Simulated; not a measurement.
**CrClO: computed properties**

Theory: DFT PBE+D3(BJ), scalar-relativistic, plane waves, PAW.

Cutoff 420 eV; k points 8×8×4 on the computed 6-atom cell (Γ-centred); Gaussian smearing, width 0.02 eV; collinear spin from starting moments 2.64 2.64 0 0 0 0 μB.

The structure is relaxed at this level of theory with its symmetry kept. Whether it is the stable form of this composition wasn't checked.

```cif
data_structure
_symmetry_space_group_name_H-M 'Pmmn:1'
_symmetry_Int_Tables_number 59
_cell_length_a 3.1897
_cell_length_b 3.8579
_cell_length_c 7.7899
_cell_angle_alpha 90.000
_cell_angle_beta 90.000
_cell_angle_gamma 90.000
_cell_volume 95.86
loop_
_atom_site_label
_atom_site_type_symbol
_atom_site_symmetry_multiplicity
_atom_site_Wyckoff_symbol
_atom_site_fract_x
_atom_site_fract_y
_atom_site_fract_z
_atom_site_occupancy
Cr1 Cr 2 a 0.00000 0.00000 0.10916 1
Cl1 Cl 2 b 0.00000 0.50000 0.67401 1
O1 O 2 b 0.50000 0.00000 0.94694 1
```

(1) Kohn–Sham band gap?

(2) Löwdin character of the top 1 eV of the valence band?

(3) Löwdin character of the lowest 1 eV of the conduction band?

(4) Bader charges (e)?

(5) Total moment?

(6) Site moments (μB; atoms counted from 1 over the whole cell)?

Moments started parallel, and an antiferromagnetic order may lie lower.

Only this magnetic start was tried.

Answers

(1) 0.68 eV.

(2) Cr 3d 72 %, Cl 3p 13 %, O 2p 12 %.

(3) Cr 3d 75 %, O 2p 10 %, Cl 3p 9 % (semilocal functionals without a Hubbard U place empty 3d levels too low).

(4) Cr (2 in the cell) 1.67, Cl (2 in the cell) -0.53, O (2 in the cell) -1.14.

(5) 6.00 μB per cell.

(6) Cr (atom 1) 2.40, Cr (atom 2) 2.40.

Cost: 1 run of about 4.9 core-minutes, on Arm Neoverse N1 (shared hosts).